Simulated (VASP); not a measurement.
# Rb2Te (Fm-3m) in VASP: single point with PBEsol

Aim: the single point of Rb2Te with PBEsol.

Program: VASP 6.6.1. These are calculated values, not measurements. Logs are shortened: lines on timing, memory, paths and dates and some standing lists are left out, and cuts for length are marked.

### Step 1. The structure

It takes space group Fm-3m (No. 225, cubic). Conventional cell: a = 8.562 Å, b = 8.562 Å, c = 8.562 Å, α = 90.00°, β = 90.00°, γ = 90.00°. Around Rb (site symmetry -43m) lie 4 Te at 3.71 Å. Te (site symmetry m-3m) is surrounded by 8 Rb at 3.71 Å.

The cell comes from a database or a generator and needn't be the stable form of this composition.

### Step 2. Single point, PBEsol

Input file INCAR:

```
SYSTEM = Rb2Te
PREC = Accurate
ENCUT = 520
EDIFF = 1E-7
ISMEAR = 0
SIGMA = 0.1
LREAL = .FALSE.
LASPH = .TRUE.
NELM = 60
ALGO = Fast
ISIF = 2
LWAVE = .FALSE.
LCHARG = .FALSE.
GGA = PS
NBANDS = 19
```

Input file KPOINTS:

```
regular mesh
0
G
  4 4 4
  0 0 0
```

Input file POSCAR:

```
Rb2Te
1.0
    0.0000000000      4.2811044290      4.2811044290
    4.2811044290      0.0000000000      4.2811044290
    4.2811044290      4.2811044290      0.0000000000
Rb Te
2 1
Direct
    0.2500000000      0.2500000000      0.2500000000
    0.7500000000      0.7500000000      0.7500000000
    0.0000000000      0.0000000000      0.0000000000
```

Potentials or basis: VASP PAW PBE potentials, release 64 (Rb_sv, Te).

The run is started by

```bash
$ cat potpaw_PBE.64/Rb_sv/POTCAR potpaw_PBE.64/Te/POTCAR > POTCAR
$ mpirun -np 1 vasp_std > vasp.out
```

OUTCAR:

```text
SYSTEM = Rb2Te
   PREC = Accurate
   ENCUT = 520
   EDIFF = 1E-7
   ISMEAR = 0
   LREAL = .FALSE.
   LASPH = .TRUE.
   NELM = 60
   ISIF = 2
   GGA = PS

 ion  position               nearest neighbor table
   1  0.250  0.250  0.250-   3 3.71   3 3.71   3 3.71   3 3.71   2 4.28   2 4.28   2 4.28   2 4.28
                             2 4.28   2 4.28
   2  0.750  0.750  0.750-   3 3.71   3 3.71   3 3.71   3 3.71   1 4.28   1 4.28   1 4.28   1 4.28
                             1 4.28   1 4.28
   3  0.000  0.000  0.000-   1 3.71   2 3.71   2 3.71   2 3.71   2 3.71   1 3.71   1 3.71   1 3.71

  LATTYP: Found a face centered cubic cell.
 ALAT       =     8.5622088580

  Lattice vectors:

 A1 = (   0.0000000000,   4.2811044290,   4.2811044290)
 A2 = (   4.2811044290,   0.0000000000,   4.2811044290)
 A3 = (   4.2811044290,   4.2811044290,   0.0000000000)

Analysis of symmetry for initial positions (statically):
=====================================================================
 Subroutine PRICEL returns:
 Original cell was already a primitive cell.

 Routine SETGRP: Setting up the symmetry group for a
 face centered cubic supercell.

 Subroutine GETGRP returns: Found 48 space group operations
 (whereof 48 operations were pure point group operations)
 out of a pool of 48 trial point group operations.

The static configuration has the point symmetry O_h .

Analysis of symmetry for dynamics (positions and initial velocities):
=====================================================================
 Subroutine PRICEL returns:
 Original cell was already a primitive cell.

 Routine SETGRP: Setting up the symmetry group for a
 face centered cubic supercell.

 Subroutine GETGRP returns: Found 48 space group operations
 (whereof 48 operations were pure point group operations)
 out of a pool of 48 trial point group operations.

The dynamic configuration has the point symmetry O_h .

 Subroutine INISYM returns: Found 48 space group operations
 (whereof 48 operations are pure point group operations),
 and found     1 'primitive' translations

----------------------------------------------------------------------------------------

                                     Primitive cell

  volume of cell :     156.9269

  direct lattice vectors                    reciprocal lattice vectors
     0.000000000  4.281104429  4.281104429    -0.116792292  0.116792292  0.116792292
     4.281104429  0.000000000  4.281104429     0.116792292 -0.116792292  0.116792292
     4.281104429  4.281104429  0.000000000     0.116792292  0.116792292 -0.116792292

  length of vectors
     6.054395945  6.054395945  6.054395945     0.202290184  0.202290184  0.202290184

  position of ions in fractional coordinates (direct lattice)
     0.250000000  0.250000000  0.250000000
     0.750000000  0.750000000  0.750000000
     0.000000000  0.000000000  0.000000000

  ion indices of the primitive-cell ions
   primitive index   ion index
                 1           1
                 2           2
                 3           3

----------------------------------------------------------------------------------------

 KPOINTS: regular mesh

Automatic generation of k-mesh.
 Grid dimensions read from file:
 generate k-points for:    4    4    4

 Generating k-lattice:

  Cartesian coordinates                     Fractional coordinates (reciprocal lattice)
    -0.029198073  0.029198073  0.029198073     0.250000000  0.000000000  0.000000000
     0.029198073 -0.029198073  0.029198073     0.000000000  0.250000000  0.000000000
     0.029198073  0.029198073 -0.029198073     0.000000000  0.000000000  0.250000000

  Length of vectors
     0.050572546  0.050572546  0.050572546

  Shift w.r.t. Gamma in fractional coordinates (k-lattice)
     0.000000000  0.000000000  0.000000000

 Subroutine IBZKPT returns following result:
 ===========================================

 Found      8 irreducible k-points:

 Following reciprocal coordinates:
            Coordinates               Weight
  0.000000  0.000000  0.000000      1.000000
  0.250000  0.000000  0.000000      8.000000
  0.500000  0.000000  0.000000      4.000000
  0.250000  0.250000  0.000000      6.000000
  0.500000  0.250000  0.000000     24.000000
 -0.250000  0.250000  0.000000     12.000000
  0.500000  0.500000  0.000000      3.000000
 -0.250000  0.500000  0.250000      6.000000
   k-points           NKPTS =      8   k-points in BZ     NKDIM =      8   number of bands    NBANDS=     19
   number of dos      NEDOS =    301   number of ions     NIONS =      3
   total plane-waves  NPLWV = 110592
   dimension x,y,z NGX =    48 NGY =   48 NGZ =   48
   dimension x,y,z NGXF=    96 NGYF=   96 NGZF=   96
   ions per type =               2   1
   NGX,Y,Z   is equivalent  to a cutoff of  13.18, 13.18, 13.18 a.u.
   NGXF,Y,Z  is equivalent  to a cutoff of  26.36, 26.36, 26.36 a.u.
 SYSTEM =  Rb2Te
   PREC   = accura    normal or accurate (medium, high low for compatibility)
   ISTART =      0    job   : 0-new  1-cont  2-samecut
   ICHARG =      2    charge: 1-file 2-atom 10-const
   ISPIN  =      1    spin polarized calculation?
   LNONCOLLINEAR =      F non collinear calculations
   LSORBIT =      F    spin-orbit coupling
   LASPH  =      T    aspherical Exc in radial PAW
   ENCUT  =  520.0 eV  38.22 Ry    6.18 a.u.  11.26 11.26 11.26*2*pi/ulx,y,z
   NELM   =     60;   NELMIN=  2; NELMDL= -5     # of ELM steps
   EDIFF  = 0.1E-06   stopping-criterion for ELM
   LREAL  =      F    real-space projection
   EDIFFG = 0.1E-05   stopping-criterion for IOM
   NSW    =      0    number of steps for IOM
   IBRION =     -1    ionic relax: 0-MD 1-quasi-New 2-CG
   NFREE  =      0    steps in history (QN), initial steepest desc. (CG)
   ISIF   =      2    stress and relaxation
   ISYM   =      2    0-nonsym 1-usesym 2-fastsym
   POTIM  = 0.5000    time-step for ionic-motion
   TEBEG  =    0.0;   TEEND  =   0.0 temperature during run
   PSTRESS=    0.0 pullay stress
   NELECT =      24.0000    total number of electrons
   NUPDOWN=      -1.0000    fix difference up-down
   EMIN   =  10.00;   EMAX   =-10.00  energy-range for DOS
   EFERMI =   0.00;   METHOD = LEGACY
   ISMEAR =     0;   SIGMA  =   0.10  broadening in eV -4-tet -1-fermi 0-gaus
   EFERMI_NEDOS =   21; number of points for ismear=-14 and -15
   IALGO  =     68    algorithm
   IMIX   =      4    mixing-type and parameters
     AMIX     =   0.40;   BMIX     =  1.00
     AMIX_MAG =   1.60;   BMIX_MAG =  1.00
  volume/ion in A,a.u.               =      52.31       353.00
  Fermi-wavevector in a.u.,A,eV,Ry     =   0.875480  1.654417 10.428386  0.766465
  Thomas-Fermi vector in A             =   1.995156
   LORBIT       =      0    0 simple, 1 ext, 2 COOP (PROOUT), +10 PAW based schemes
   GGA     = PS    functional components
   LHFCALC =     F    Hartree Fock is set to
   AEXX    =    0.0000 exact exchange contribution
   IVDW    =     0    specifies the selected vdW correction
   LEPSILON=     F    determine dielectric tensor
   LRPA    =     F    only Hartree local field effects (RPA)
 non-spin polarized calculation
 RMM-DIIS sequential band-by-band and
 Gauss-broadening in eV      SIGMA  =   0.10
  energy-cutoff  :      520.00
  volume of cell :      156.93
 maximum number of plane-waves:      4279
 NGX is ok and might be reduce to    48
   NGX = 23   NGY = 23   NGZ = 23

 number of electron      24.0000000 magnetization

 Free energy of the ion-electron system (eV)
  ---------------------------------------------------
  ext. energy  EPLUGINS =         0.00000000
  ---------------------------------------------------
  free energy    TOTEN  =        -8.50552920 eV

  energy without entropy =       -8.50552920  energy(sigma->0) =       -8.50552920

 E-fermi :   0.3882     XC(G=0):  -6.8086

 val. band max:       -0.1606425313   @ k =   0.5000   0.5000   0.0000
 cond. band min:       1.6690551246   @ k =   0.0000   0.0000   0.0000
 fundamental gap:      1.8296976558
 Fermi energy:         0.3881627977

 k-point     1 :       0.0000    0.0000    0.0000
  band No.  band energies     occupation
      1     -26.5472      2.00000
      2     -26.5106      2.00000
      3     -10.7484      2.00000
      4     -10.7484      2.00000
      5     -10.7484      2.00000
      6     -10.5710      2.00000
      7     -10.5710      2.00000
      8     -10.5710      2.00000
      9      -8.7111      2.00000
     10      -0.3601      2.00000
     11      -0.3601      2.00000
     12      -0.3601      2.00000
     13       1.6691      0.00000
     14       4.1840      0.00000
     15       4.1840      0.00000
     16       6.1924      0.00000
     17       6.1985      0.00000
     18       6.2030      0.00000
     19       6.4202      0.00000

 k-point     2 :       0.2500    0.0000    0.0000
  band No.  band energies     occupation
      1     -26.5416      2.00000
      2     -26.5158      2.00000
      3     -10.7456      2.00000
      4     -10.7256      2.00000
      5     -10.7256      2.00000
      6     -10.6435      2.00000
      7     -10.5998      2.00000
      8     -10.5998      2.00000
      9      -8.6106      2.00000
     10      -0.6343      2.00000
     11      -0.2995      2.00000
     12      -0.2995      2.00000
     13       2.6116      0.00000
     14       4.2876      0.00000
     15       4.2876      0.00000
     16       5.1134      0.00000
     17       5.6279      0.00000
     18       6.1197      0.00000
     19       6.1205      0.00000

 k-point     3 :       0.5000    0.0000    0.0000
  band No.  band energies     occupation
      1     -26.5285      2.00000
      2     -26.5285      2.00000
      3     -10.7723      2.00000
      4     -10.6781      2.00000
      5     -10.6709      2.00000
      6     -10.6709      2.00000
      7     -10.6604      2.00000
      8     -10.6604      2.00000
      9      -8.5201      2.00000
     10      -0.7541      2.00000
     11      -0.2376      2.00000
     12      -0.2376      2.00000
     13       3.5503      0.00000
     14       3.9143      0.00000
     15       4.4950      0.00000
     16       4.4950      0.00000
     17       5.9994      0.00000
     18       6.0014      0.00000
     19       6.1578      0.00000

 k-point     4 :       0.2500    0.2500    0.0000
  band No.  band energies     occupation
      1     -26.5408      2.00000
      2     -26.5164      2.00000
      3     -10.7721      2.00000
      4     -10.7721      2.00000
      5     -10.7632      2.00000
      6     -10.6359      2.00000
      7     -10.5564      2.00000
      8     -10.5564      2.00000
      9      -8.5840      2.00000
     10      -0.7457      2.00000
     11      -0.2577      2.00000
     12      -0.2577      2.00000
     13       2.8982      0.00000
     14       3.8007      0.00000
     15       4.5617      0.00000
     16       4.7776      0.00000
     17       6.0200      0.00000
     18       6.0259      0.00000
     19       6.2525      0.00000

 k-point     5 :       0.5000    0.2500    0.0000
  band No.  band energies     occupation
      1     -26.5328      2.00000
      2     -26.5241      2.00000
      3     -10.8715      2.00000
      4     -10.7647      2.00000
      5     -10.7568      2.00000
      6     -10.5873      2.00000
      7     -10.5775      2.00000
      8     -10.5616      2.00000
      9      -8.5002      2.00000
     10      -0.7401      2.00000
     11      -0.3388      2.00000
     12      -0.1992      2.00000
     13       3.1563      0.00000
     14       4.0677      0.00000
     15       4.5511      0.00000
     16       4.8736      0.00000
     17       5.6274      0.00000
     18       5.8191      0.00000
     19       6.4731      0.00000

 k-point     6 :      -0.2500    0.2500    0.0000
  band No.  band energies     occupation
      1     -26.5346      2.00000
      2     -26.5224      2.00000
      3     -10.8396      2.00000
      4     -10.7292      2.00000
      5     -10.6845      2.00000
      6     -10.6610      2.00000
      7     -10.6467      2.00000
      8     -10.5435      2.00000
      9      -8.5249      2.00000
     10      -0.6424      2.00000
     11      -0.4010      2.00000
     12      -0.2415      2.00000
     13       3.3090      0.00000
     14       4.0060      0.00000
     15       4.4790      0.00000
     16       4.8672      0.00000
     17       5.4379      0.00000
     18       5.6251      0.00000
     19       6.4842      0.00000

 k-point     7 :       0.5000    0.5000    0.0000
  band No.  band energies     occupation
      1     -26.5345      2.00000
      2     -26.5223      2.00000
      3     -10.9327      2.00000
      4     -10.7953      2.00000
      5     -10.7953      2.00000
      6     -10.5420      2.00000
      7     -10.5420      2.00000
      8     -10.5192      2.00000
      9      -8.4788      2.00000
     10      -0.9256      2.00000
     11      -0.1606      2.00000
     12      -0.1606      2.00000
     13       2.7986      0.00000
     14       3.7476      0.00000
     15       5.1599      0.00000
     16       5.4245      0.00000
     17       6.0297      0.00000
     18       6.0301      0.00000
     19       6.1886      0.00000

 k-point     8 :      -0.2500    0.5000    0.2500
  band No.  band energies     occupation
      1     -26.5284      2.00000
      2     -26.5284      2.00000
      3     -10.9164      2.00000
      4     -10.8132      2.00000
      5     -10.6714      2.00000
      6     -10.6714      2.00000
      7     -10.5317      2.00000
      8     -10.5296      2.00000
      9      -8.4767      2.00000
     10      -0.5632      2.00000
     11      -0.5632      2.00000
     12      -0.1702      2.00000
     13       2.9676      0.00000
     14       4.3540      0.00000
     15       4.3540      0.00000
     16       5.2137      0.00000
     17       5.7901      0.00000
     18       5.7901      0.00000
     19       6.2532      0.00000

------------------------ aborting loop because EDIFF is reached ----------------------------------------

  FORCE on cell =-STRESS in cart. coord.  units (eV):
  Direction    XX          YY          ZZ          XY          YZ          ZX
  --------------------------------------------------------------------------------------
  -------------------------------------------------------------------------------------
  Total       -0.4877444     -0.4877444     -0.4877444      0.0000000      0.0000000      0.0000000
  in kB       -4.9797255     -4.9797255     -4.9797255      0.0000000      0.0000000      0.0000000
  external PRESSURE =      -4.9797255 kB  Pullay stress =       0.0000000 kB

 VOLUME and BASIS-vectors are now :
 -----------------------------------------------------------------------------
  energy-cutoff  :      520.00
  volume of cell :      156.93
      direct lattice vectors                 reciprocal lattice vectors
     0.000000000  4.281104429  4.281104429    -0.116792292  0.116792292  0.116792292
     4.281104429  0.000000000  4.281104429     0.116792292 -0.116792292  0.116792292
     4.281104429  4.281104429  0.000000000     0.116792292  0.116792292 -0.116792292

 POSITION                                       TOTAL-FORCE (eV/Angst)
 -----------------------------------------------------------------------------------
      2.14055      2.14055      2.14055        -0.000000      0.000000     -0.000000
      6.42166      6.42166      6.42166        -0.000000     -0.000000      0.000000
      0.00000      0.00000      0.00000         0.000000     -0.000000      0.000000
 -----------------------------------------------------------------------------------
    total drift:                               -0.000000     -0.000000      0.000000

  FREE ENERGIE OF THE ION-ELECTRON SYSTEM (eV)
  ---------------------------------------------------
  free  energy   TOTEN  =        -8.5055291992 eV

  energy  without entropy=       -8.5055291992  energy(sigma->0) =       -8.50552920
```

Run time: 41 s. Hardware: 1 thread of Intel Xeon 6975P-C (Granite Rapids), shared host; peak memory 0.32 GiB.

Results:

- Free energy: -8.5055 eV
- Pressure: -0.5 GPa
- Band gap on the k mesh: 1.83 eV, indirect (least direct gap 2.03 eV)

Caveat: the PAW data sets were made with another functional, which shifts forces and pressure a little; spin-orbit coupling is left out, which moves the levels of the heavy elements. A k mesh can miss the band edges.
